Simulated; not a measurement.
## AgNO$_{2}$, one cell by several methods

```
Ag N O
1.0
    -1.76400    3.08600    2.59050
     1.76400   -3.08600    2.59050
     1.76400    3.08600   -2.59050
Ag N O
1 1 2
Direct
  0.00000 0.00000 0.00000
  0.44460 0.44460 0.00000
  0.74480 0.57470 0.17010
  0.40460 0.57470 0.82990
```

Atoms are numbered in the order listed.

Conventional cell: a = 3.528 Å, b = 6.172 Å, c = 5.181 Å, α = 90.00°, β = 90.00°, γ = 90.00°. Around Ag (atom 1) lie 1 N at 2.30 Å and 2 O at 2.44 Å. Around N (atom 2) lie 2 O at 1.25 Å. Around O (atom 3) lie 1 N at 1.25 Å.

The cell is COD entry 2105346, as deposited and not checked against the literature; nothing was relaxed.

Methods: DFT, r2SCAN, PAW with the program's default frozen-core files, scalar-relativistic; DFT, r2SCAN, all-electron LAPW, scalar-relativistic.

For PAW: a Γ-centred 10×10×10 k mesh, Fermi–Dirac smearing of 0.02 eV, cutoff 500 eV, no spin polarisation; the PAW files were made with PBE, and the program remakes their frozen cores for this functional. LAPW targets a basis error of 1 meV/atom. The runs share mesh, smearing and spin set-up. Plane-wave (PAW) pressures include the program's estimate of the Pulay term.

Stress and pressure are positive in compression.

Levels count from the top of the valence band.

```csv
quantity,PAW,LAPW
pressure (GPa),-0.35,-0.41
stress xx (GPa),-0.90,-0.90
stress yy (GPa),1.09,1.07
stress zz (GPa),-1.25,-1.41
"force on Ag1, z (eV/Å)",0.118,0.123
"force on N2, z (eV/Å)",-0.265,-0.210
"force on O3, y (eV/Å)",0.312,0.309
band gap (eV),1.814,1.814
highest filled level at F0 (eV),-0.646,-0.647
lowest empty level at F0 (eV),2.348,2.350
highest filled level at Γ (eV),-0.567,-0.565
lowest empty level at Γ (eV),2.736,2.737
```

PAW's pressure differs from the LAPW value by +0.06 GPa.

Time and hardware: of two timed runs behind this (inputs of 4 atoms), the shorter needed 87 s of wall time and the longer 15 min, on one thread of AMD EPYC 7R13 (Zen 3). Launch command: `dft run input.yaml --threads 1 --pin off --max-ram 3072MiB --backend cpu --events-out ev --progress --plain --runs-dir out`. The hosts were shared, so the times are rough. The program was a development build.
